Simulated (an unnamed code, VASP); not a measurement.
# PbO: VASP beside the unnamed code, part 2 of 2

Aim: how closely do two programs agree when they are given the same cell, functional and k mesh? The cell is taken from a series of runs on this material, whose earlier steps may have relaxed, scaled, displaced or heated it; both programs get it as it stands.

VASP 6.6.1 and the unnamed code.

So far: The starting structure; the unnamed code: single point, HSE06.

**3. VASP: single point, HSE06**

Level of this step: HSE06; plane waves and PAW (Pb_d, O) (VASP).

The same cell, functional and mesh now go to VASP, with its own data sets.

Lines of VASP's logs that name or quote its potential files are left out.

The run reads the wave functions of an earlier VASP run, which isn't shown here.

Contents of INCAR:

```
SYSTEM = PbO
PREC = Accurate
ENCUT = 520
EDIFF = 1E-06
NELM = 100
ISMEAR = 0
SIGMA = 0.01
LREAL = .FALSE.
ALGO = Normal
LHFCALC = .TRUE.
AEXX = 0.25
GGA = PE
HFSCREEN = 0.208
LASPH = .TRUE.
NBANDS = 49
PRECFOCK = Fast
LORBIT = 11
LWAVE = .FALSE.
LCHARG = .FALSE.
NCORE = 8
ISIF = 2
```

Contents of POSCAR:

```
PbO
1.0
    0.0000000000      0.0000000000      5.4517000000
    5.7907900000      0.0000000000      0.0000000000
    0.0000000000      7.5551200000      0.0000000000
Pb O
4 4
Direct
    0.7524840000      0.4740810000      0.3255086908
    0.7524840000      0.9740810000      0.6744913092
    0.2524840000      0.5259190000      0.6744913092
    0.2524840000      0.0259190000      0.3255086908
    0.8670500000      0.1156670000      0.4089421045
    0.8670500000      0.6156670000      0.5910578955
    0.3670500000      0.3843330000      0.4089421045
    0.3670500000      0.8843330000      0.5910578955
```

Contents of KPOINTS:

```
Automatic mesh
0
Gamma
2 2 2
0 0 0
```

Potentials, in the order of the species: Pb_d and O (PBE family, release 64).

Run with:

```console
mpirun -np 8 vasp_std
```

Numbers of over 12 decimals in the logs are rounded to 6 here.

Output:

```text
[banner, memory and clock lines left out]
running    8 mpi-ranks, on    1 nodes
 distrk:  each k-point on    8 cores,    1 groups
 distr:  one band on    8 cores,    1 groups

 POSCAR found type information on POSCAR PbO
 POSCAR found :  2 types and       8 ions
|                                                                             |
|           W    W    AA    RRRRR   N    N  II  N    N   GGGG   !!!           |
|           W    W   A  A   R    R  NN   N  II  NN   N  G    G  !!!           |
|           W    W  A    A  R    R  N N  N  II  N N  N  G       !!!           |
|           W WW W  AAAAAA  RRRRR   N  N N  II  N  N N  G  GGG   !            |
|           WW  WW  A    A  R   R   N   NN  II  N   NN  G    G                |
|           W    W  A    A  R    R  N    N  II  N    N   GGGG   !!!           |
|                                                                             |
|     For optimal performance we recommend to set                             |
|       NCORE = 2 up to number-of-cores-per-socket                            |
|     NCORE specifies how many cores store one orbital (NPAR=cpu/NCORE).      |
|     This setting can greatly improve the performance of VASP for DFT.       |
|     The default, NCORE=1 might be grossly inefficient on modern             |
|     multi-core architectures or massively parallel machines. Do your        |
|     Unfortunately you need to use the default for GW and RPA                |
|     calculations (for HF NCORE is supported but not extensively tested      |
|     yet).                                                                   |
|                                                                             |

 LDA part: xc-table for (Slater+PW92), standard interpolation
 found WAVECAR, reading the header
 POSCAR, INCAR and KPOINTS ok, starting setup
 FFT: planning ... GRIDC
 FFT: planning ... GRID_SOFT
 FFT: planning ... GRID
 reading WAVECAR
 the WAVECAR file was read successfully
 initial charge from wavefunction
 entering main loop
       N       E                     dE             d eps       ncg     rms          rms(c)
DAV:   1    -0.528159279797E+02   -0.52816E+02   -0.17404E+00   867   0.116E+01    0.117E+00
DAV:   2    -0.528372190792E+02   -0.21291E-01   -0.30653E-01  1023   0.247E+00    0.728E-01
DAV:   3    -0.528326701604E+02    0.45489E-02   -0.52329E-02  1200   0.124E+00    0.486E-01
DAV:   4    -0.528320494305E+02    0.62073E-03   -0.49118E-03  1050   0.519E-01    0.312E-01
DAV:   5    -0.528311946288E+02    0.85480E-03   -0.17900E-03  1157   0.307E-01    0.144E-01
DAV:   6    -0.528311025358E+02    0.92093E-04   -0.39787E-04   932   0.113E-01    0.781E-02
DAV:   7    -0.528310505982E+02    0.51938E-04   -0.62493E-05  1173   0.696E-02    0.483E-02
DAV:   8    -0.528310526029E+02   -0.20047E-05   -0.39738E-05  1032   0.346E-02    0.313E-02
DAV:   9    -0.528310566306E+02   -0.40277E-05   -0.68674E-06   918   0.195E-02    0.183E-02
DAV:  10    -0.528310598985E+02   -0.32679E-05   -0.33181E-06   696   0.104E-02    0.102E-02
DAV:  11    -0.528310621943E+02   -0.22958E-05   -0.68695E-07   537   0.740E-03    0.621E-03
DAV:  12    -0.528310636429E+02   -0.14486E-05   -0.60599E-07   527   0.536E-03    0.388E-03
DAV:  13    -0.528310645648E+02   -0.92193E-06   -0.30030E-07   489   0.420E-03
   1 F= -.52831065E+02 E0= -.52831065E+02  d E =-.828855E-75
```

Parts of OUTCAR (step 3):

```text
ion  position               nearest neighbor table
   1  0.752  0.474  0.326-   7 2.25   6 2.26   5 2.26   4 3.76   4 3.76   3 3.80   3 3.80   2 3.92
                             2 3.92
   2  0.752  0.974  0.674-   8 2.25   5 2.26   6 2.26   3 3.76   3 3.76   4 3.80   4 3.80   1 3.92
                             1 3.92
   3  0.252  0.526  0.674-   6 2.25   7 2.26   8 2.26   2 3.76   2 3.76   1 3.80   1 3.80   4 3.92
                             4 3.92
   4  0.252  0.026  0.326-   5 2.25   8 2.26   7 2.26   1 3.76   1 3.76   2 3.80   2 3.80   3 3.92
                             3 3.92
   5  0.867  0.116  0.409-   4 2.25   2 2.26   1 2.26
   6  0.867  0.616  0.591-   3 2.25   1 2.26   2 2.26
   7  0.367  0.384  0.409-   1 2.25   3 2.26   4 2.26
   8  0.367  0.884  0.591-   2 2.25   4 2.26   3 2.26

  LATTYP: Found a simple orthorhombic cell.
 ALAT       =     5.4517000000
 B/A-ratio  =     1.0621989471
 C/A-ratio  =     1.3858282737

 Subroutine GETGRP returns: Found  4 space group operations
 (whereof  1 operations were pure point group operations)

The static configuration has the point symmetry C_1 .
 The point group associated with its full space group is C_2v.

 Found      8 irreducible k-points:

   k-points           NKPTS =      8   k-points in BZ     NKDIM =      8   number of bands    NBANDS=     49

   dimension x,y,z NGX =    42 NGY =   48 NGZ =   56
   dimension x,y,z NGXF=    84 NGYF=   96 NGZF=  112

   ENCUT  =  520.0 eV  38.22 Ry    6.18 a.u.  10.14 10.77 14.05*2*pi/ulx,y,z

   NELECT =      80.0000    total number of electrons

 k-points in reciprocal lattice and weights: Automatic mesh
   0.00000000  0.00000000  0.00000000       0.125
   0.50000000  0.00000000  0.00000000       0.125
   0.00000000  0.50000000  0.00000000       0.125
   0.50000000  0.50000000  0.00000000       0.125
   0.00000000  0.00000000  0.50000000       0.125
   0.50000000  0.00000000  0.50000000       0.125
   0.00000000  0.50000000  0.50000000       0.125
   0.50000000  0.50000000  0.50000000       0.125

  exchange ACFDT corr.  =         0.00000000  see jH, gK, PRB 81, 115126

 average (electrostatic) potential at core
       1 -88.7263       2 -88.7263       3 -88.7263       4 -88.7263       5 -66.1335
       6 -66.1335       7 -66.1335       8 -66.1335

 E-fermi :   0.7988

 k-point     1 :       0.0000    0.0000    0.0000
  band No.  band energies     occupation
    ...
     36      -1.1796      2.00000
     37      -0.4585      2.00000
     38      -0.0616      2.00000
     39       0.3652      2.00000
     40       0.6701      2.00000
     41       4.4669      0.00000
     42       5.0880      0.00000
     43       5.6034      0.00000
     44       6.1038      0.00000
     45       6.4255      0.00000
    ...

 k-point     2 :       0.5000    0.0000    0.0000
  band No.  band energies     occupation
    ...
     36      -1.0497      2.00000
     37      -0.6171      2.00000
     38      -0.6171      2.00000
     39       0.2910      2.00000
     40       0.2910      2.00000
     41       5.4794      0.00000
     42       5.4794      0.00000
     43       5.7365      0.00000
     44       5.7365      0.00000
     45       6.0797      0.00000
    ...

 k-point     3 :       0.0000    0.5000    0.0000
  band No.  band energies     occupation
    ...
     36      -0.7428      2.00000
     37      -0.3977      2.00000
     38      -0.3977      2.00000
     39       0.2214      2.00000
     40       0.2214      2.00000
     41       5.5191      0.00000
     42       5.5191      0.00000
     43       5.8977      0.00000
     44       5.8977      0.00000
     45       6.2626      0.00000
    ...

  Total       -3.7781098     -3.5930608     -3.9693304      0.0000000      0.0000000      0.0000000
  in kB      -25.3789718    -24.1359289    -26.6634722      0.0000000      0.0000000      0.0000000
  external PRESSURE =     -25.3927910 kB  Pullay stress =       0.0000000 kB

  energy-cutoff  :      520.00
  volume of cell :      238.51
      direct lattice vectors                 reciprocal lattice vectors
     0.000000000  0.000000000  5.451700000     0.000000000  0.000000000  0.183429022
     5.790790000  0.000000000  0.000000000     0.172688010  0.000000000  0.000000000
     0.000000000  7.555120000  0.000000000     0.000000000  0.132360571  0.000000000

 POSITION                                       TOTAL-FORCE (eV/Angst)
 -----------------------------------------------------------------------------------
      2.74530      2.45926      4.10232        -0.228955      0.528340     -0.061711
      5.64070      5.09586      4.10232        -0.228955     -0.528340     -0.061711
      3.04549      5.09586      1.37647         0.228955     -0.528340     -0.061711
      0.15009      2.45926      1.37647         0.228955      0.528340     -0.061711
      0.66980      3.08961      4.72690         0.079006      0.183022      0.061711
      3.56520      4.46551      4.72690         0.079006     -0.183022      0.061711
      2.22559      3.08961      2.00105        -0.079006      0.183022      0.061711
      5.12099      4.46551      2.00105        -0.079006     -0.183022      0.061711
 -----------------------------------------------------------------------------------
    total drift:                               -0.000002      0.000008      0.003758

  FREE ENERGIE OF THE ION-ELECTRON SYSTEM (eV)
  ---------------------------------------------------
  free  energy   TOTEN  =       -52.8310645648 eV

  energy  without entropy=      -52.8310645648  energy(sigma->0) =      -52.83106456

 total charge
# of ion       s       p       d       tot
------------------------------------------
    1        1.406   0.599   9.875  11.880
    2        1.406   0.599   9.875  11.880
    3        1.406   0.599   9.875  11.880
    4        1.406   0.599   9.875  11.880
    5        1.575   3.407   0.000   4.982
    6        1.575   3.407   0.000   4.982
    7        1.575   3.407   0.000   4.982
    8        1.575   3.407   0.000   4.982
--------------------------------------------------
tot         11.924  16.025  39.500  67.449

[... 3 further parts left out ...]
```

The gap is read on the k-mesh alone, so it is an upper bound where the band edges lie off the mesh. The k-mesh is coarse for exact exchange; levels may shift by about 0.1 eV on a finer one. The PAW data sets were made with PBE, which is usual practice but a small mismatch for other functionals.

**4. Differences**

Known differences besides the potentials themselves: exact exchange at q = 0 is treated differently, which shows on coarse meshes; VASP keeps PBE cores, the unnamed code makes them for the functional; fixed occupations in the unnamed code, narrow Gaussian smearing in VASP; the data sets hold 112 valence electrons in the unnamed code (on PAW files that the input asks for by source) and 80 in VASP; the cutoff is 930 eV in the unnamed code and 520 eV in VASP; VASP takes a coarser grid for exact exchange (PRECFOCK = Fast). Total energies have different zeros and are not compared.

Compared:

| quantity | unnamed code | VASP | difference |
| --- | --- | --- | --- |
| gap on the k mesh (eV) | 3.677 | 3.669 | +0.008 |

A gap on the mesh is an upper bound, since the band edges may lie between its points; neither run holds spin-orbit coupling, which can move the band edges of a compound of Pb.

**5. Results**

```yaml
difference_in_gap_on_the_k_mesh_single_point_hse06: 0.0078 eV
```

What this shows: The difference in gap on the k mesh is 0.0078 eV (single point, HSE06), within the 0.08 eV picked in this series as the mark of a large difference. The data sets hold unlike numbers of valence electrons (112 in the unnamed code and 80 in VASP), so part of the differences may come from the potentials. How closely two codes agree says nothing of how well the functional describes the real material.

[Lines on the potential files, build, host, timing and source positions are cut from VASP's logs without a mark.]

[Logs are printed without paths, hosts, clocks, repeated set-up lines and the standing remarks that a program may print on its own settings, such as how far it seeks lower states.]

[Hosts, paths, dates, database ids (printed as entryN), source tags and the programs' standing remarks are cut or masked in the printed files.]

[VASP runs that did not converge can be left out without a line of their own.]
